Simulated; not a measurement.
**Strain and the gap of SrZn₂As₂ (P-3m1)**

A 5-atom cell of SrZn₂As₂ (P-3m1) from a materials database, relaxed with r2SCAN in a PAW code. Space group P-3m1 (No. 164), trigonal; a = 4.216 Å, c = 7.267 Å in the conventional setting, 22.37 Å³ an atom. Around Sr lie 6 As at 3.14 Å; around Zn lie 4 As at 2.54–2.59 Å; around As lie 4 Zn at 2.54–2.59 Å and 3 Sr at 3.14 Å.

The axes x, y and z are those of this cell:
```yaml
crystal:
  lattice:
    - [4.21565, 0.00000, 0.00000]
    - [-2.10782, 3.65086, 0.00000]
    - [0.00000, 0.00000, 7.26710]
  atoms:
    - { symbol: Sr, position: [0.00000, 0.00000, 0.00000] }
    - { symbol: Zn, position: [0.66667, 0.33333, 0.37158] }
    - { symbol: Zn, position: [0.33333, 0.66667, 0.62842] }
    - { symbol: As, position: [0.66667, 0.33333, 0.72790] }
    - { symbol: As, position: [0.33333, 0.66667, 0.27210] }
```

Unstrained: With PBE the valence top lies at Γ and the conduction bottom at Γ–A (0.20 of the way from Γ), 0.321 eV higher; the smallest vertical gap, at Γ, is 0.328 eV. Least and direct gap differ so little that the kind isn't settled. r2SCAN gives an indirect gap of 0.717 eV, from Γ to Γ–A (0.20 of the way from Γ); the least direct gap is 0.720 eV at Γ. Least and direct gap differ so little that the kind isn't settled. With HSE06 the valence top lies at Γ and the conduction bottom at Γ–A (0.20 of the way from Γ), 1.144 eV higher; the smallest vertical gap, at Γ, is 1.148 eV. Least and direct gap differ so little that the kind isn't settled. Meshes: PBE 12×12×4, r2SCAN 12×12×4, HSE06 6×6×2. Strains are changes of length per length. After each strain the atoms were relaxed again with r2SCAN in this cell and within any symmetry left, so distortions that break it or need a larger cell weren't tested; points keep the names that they have in the unstrained zone. (Simulation; spin polarisation is off.)

Changes of the least gap in eV (an overlap counts as a negative gap):
```json
{"strain": "biaxial +5.17 % in x and y, z held", "volume change (%)": "+10.6", "space group": "P-3m1", "PBE": "-0.363", "r2SCAN": "-0.410", "HSE06": "-0.464", "energy rise, r2SCAN (meV/atom)": "50.5"}
{"strain": "isotropic +3.98 % on every length", "volume change (%)": "+12.4", "space group": "P-3m1", "PBE": "-0.278", "r2SCAN": "-0.299", "HSE06": "-0.343", "energy rise, r2SCAN (meV/atom)": "53.9"}
{"strain": "isotropic -2.97 % on every length", "volume change (%)": "-8.6", "space group": "P-3m1", "PBE": "+0.256", "r2SCAN": "+0.218", "HSE06": "+0.078", "energy rise, r2SCAN (meV/atom)": "37.7"}
```

Biaxial +5.17 % in x and y, z held. PBE: gap 0.32 before, none (overlap 0.04) after (eV); it has closed. HSE06: the gap goes from 1.144 to 0.680 eV (-0.464 eV); the edges go from Γ → Γ–A (0.20) to Γ → Γ–A (0.44); with r2SCAN the top three valence levels at Γ, grouped 2+1 from the top over 147 meV, become 2+1 over 242 meV. Stress change with r2SCAN, compression positive: xx -6.02, yy -6.02, zz -2.64 GPa.

Isotropic +3.98 % on every length. HSE06: the gap goes from 1.144 to 0.801 eV (-0.343 eV); the edges go from Γ → Γ–A (0.20) to Γ → Γ–A (0.34); with r2SCAN the top three valence levels at Γ, grouped 2+1 from the top over 147 meV, become 2+1 over 221 meV. Stress change with r2SCAN, compression positive: xx -5.64, yy -5.64, zz -5.42 GPa.

Isotropic -2.97 % on every length. PBE: the gap goes from 0.321 to 0.577 eV (+0.256 eV); least and direct gap lie within 0.04 eV, so its kind isn't settled. HSE06: the gap goes from 1.144 to 1.222 eV (+0.078 eV); the edges go from Γ → Γ–A (0.20) to Γ → M; with r2SCAN the top three valence levels at Γ, grouped 2+1 from the top over 147 meV, become 2+1 over 170 meV. Stress change with r2SCAN, compression positive: xx +6.95, yy +6.95, zz +6.44 GPa.

The runs are scalar-relativistic, without spin-orbit coupling.

Where an edge lies off the special points, it is a point of the mesh or the k point where a search put PBE's edge or least direct gap, reused for the other functionals, whose own edges may lie a little apart.

The meshes of the hybrids are coarse, so their gaps aren't converged to the digits shown.

The splittings at Γ are without spin-orbit coupling, which is tenths of an eV in such compounds, regroups them and changes the shifts of the gap.

Wall-clock times with 5 atoms in the input: PBE single point (4 runs), 5.7 to 9.4 s each; r2SCAN single point (4 runs), 15 to 18 s each; HSE06 single point (4 runs), 76 s to 1.9 min each. They ran on 4 threads of Arm Neoverse V1. Launch command: `dft run input.yaml --threads 4 --pin off --max-ram 4608MiB --backend cpu --events-out ev --progress --plain --runs-dir out`. Each time covers all that its run computed. The hosts were shared, so the times are rough. The program was a development build.
